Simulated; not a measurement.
Write the native input for the program that does the following.

| Item | Value |
| --- | --- |
| Task | band structure |
| Functional | LDA |
| Potentials or basis | built-in PAW |
| Cutoff | 420 eV (not typed: the program's choice for these potentials) |
| k mesh | 9 × 9 × 3 |
| Occupations | gaussian, width 0.1 eV |
| Spin | no spin polarisation |
| Path | [["G", "M", "K", "G", "A", "L", "H", "A"], ["L", "M"], ["K", "H"]] |
| Points for each segment of the path | 14 |

Ta2CS2:

```xyz
5
Lattice="3.2868 0.0000 0.0000 -1.6434 2.8464 0.0000 0.0000 0.0000 8.8237" Properties=species:S:1:pos:R:3 pbc="T T T"
Ta    0.0000    1.8976    1.1839
Ta    1.6434    0.9488    7.6398
S     1.6434    0.9488    2.7872
S     0.0000    1.8976    6.0365
C     0.0000    0.0000    0.0000
```

The cell comes from a database or a generator and needn't be the stable form of this composition.

These files were run (other wordings do the same):

input.yaml

```yaml
crystal:
  lattice:
    - [3.2867645185, 0.0, 0.0]
    - [-1.6433822592, 2.8464215693, 0.0]
    - [0.0, 0.0, 8.82369465]
  atoms:
    - { symbol: Ta, position: [0.3333333333, 0.6666666667, 0.13417492] }
    - { symbol: Ta, position: [0.6666666667, 0.3333333333, 0.86582508] }
    - { symbol: S, position: [0.6666666667, 0.3333333333, 0.31588066] }
    - { symbol: S, position: [0.3333333333, 0.6666666667, 0.68411934] }
    - { symbol: C, position: [0.0, 0.0, 0.0] }
hamiltonian:
  xc: lda
  pseudopotentials: { kind: paw }
kpoints:
  mp_grid: { grid: [9, 9, 3] }
  band_path:
    path:
      - [[0.0, 0.0, 0.0], [0.5, 0.0, 0.0], [0.3333333333, 0.3333333333, 0.0], [0.0, 0.0, 0.0], [0.0, 0.0, 0.5], [0.5, 0.0, 0.5], [0.3333333333, 0.3333333333, 0.5], [0.0, 0.0, 0.5]]
      - [[0.5, 0.0, 0.5], [0.5, 0.0, 0.0]]
      - [[0.3333333333, 0.3333333333, 0.0], [0.3333333333, 0.3333333333, 0.5]]
    npoints: 14
scf:
  occupations: { method: gaussian, width: 0.1 }
  n_extra_bands: 12
output:
  forces: true
  stress: true
  eigenvalues: true
  fatbands: false
  write_density: true
  write_potential: true
  elf: true
  volumetric_format: npy
```

Potentials or basis: built-in PAW.

Command:

```console
$ dft run input.yaml --threads 2 --pin off --max-ram 5632MiB --backend cpu --events-out ev --progress --plain --runs-dir out
```

It gave:

```yaml
Pressure: -7.3 GPa
Largest_force: 0.438 eV/Å
Band_gap_on_the_k_mesh: none (metal or under the smearing width)
```

Caveat: spin-orbit coupling is left out, which moves the levels of the heavy elements; the PAW data sets come from PBE, with cores solved anew for the run's functional, which leaves a small shift of forces and pressure.

Wall time 6.4 s on 2 threads of Arm Neoverse V1, with other jobs on the host, peak memory 0.45 GiB.
